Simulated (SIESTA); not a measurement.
# TiClO under changes of volume

One of the cells (17.144 Å³/atom); the others are scaled copies at fixed shape and fractional positions:

```
Ti Cl O
1.0
     3.38000    0.00000    0.00000
     0.00000    3.79000    0.00000
     0.00000    0.00000    8.03000
Ti Cl O
2 2 2
Direct
  0.50000 0.00000 0.87800
  0.00000 0.50000 0.12200
  0.00000 0.00000 0.68000
  0.50000 0.50000 0.32000
  0.00000 0.00000 0.06500
  0.50000 0.50000 0.93500
```

```yaml
Program: SIESTA 5.4.2
Functional: LDA
Potentials_or_basis: PseudoDojo 0.4 standard (LDA files)
Basis: DZP (energy shift 0.003 Ry; two zetas on semicore shells)
Grid_cutoff: 800 Ry
Energy_shift: 0.003 Ry
k_mesh: 6 × 5 × 3
Occupations: fermi-dirac, width 0.05 eV
Spin: no spin polarisation
```

| volume (Å³/atom) | energy over the lowest point (meV/atom) | pressure (GPa) | largest force (eV/Å) |
| --- | --- | --- | --- |
| 16.116 | ? | ? | ? |
| 16.459 | 0.00 | 0.6 | 1.791 |
| 16.801 | 1.68 | -1.9 | 1.802 |
| 17.144 | 8.36 | -4.1 | 1.809 |
| 17.487 | 19.59 | -6.1 | 1.813 |
| 17.830 | 34.84 | -7.9 | 1.814 |
| 18.173 | 53.74 | -9.5 | 1.814 |

Question: What does the run at 16.116 Å³/atom give?

Answer: Energy over the lowest point 3.98 meV/atom; pressure 3.4 GPa; largest force 1.778 eV/Å.

Worked out: A Birch-Murnaghan fit of order 3 (a polynomial in V^(-2/3)) to the other rows has its minimum at 16.52 Å³/atom with B0 = V·E''(V) = 123 GPa and B' = 4.2 at fixed shape and positions, which overstates the stiffness. It gives 3.92 meV/atom at 16.116 Å³/atom, against the run's 3.98, and -dE/dV = 3.2 GPa, against 3.4.

Energies are extrapolated to zero smearing.

Caveats: the cell's inner coordinates are idealised or old, which leaves forces on the atoms; the basis of atomic orbitals isn't converged, which shifts pressures, moduli and gaps.

Cost: 7 timed runs behind this (LDA single point; inputs of 6 atoms) took 54 to 60 s of wall time each (median 57 s), on one thread of AMD EPYC 9B45 (Zen 5). Launch command of the longest: `siesta < TiClO.fdf > TiClO.out 2>&1`. The hosts were shared, so the times are rough.
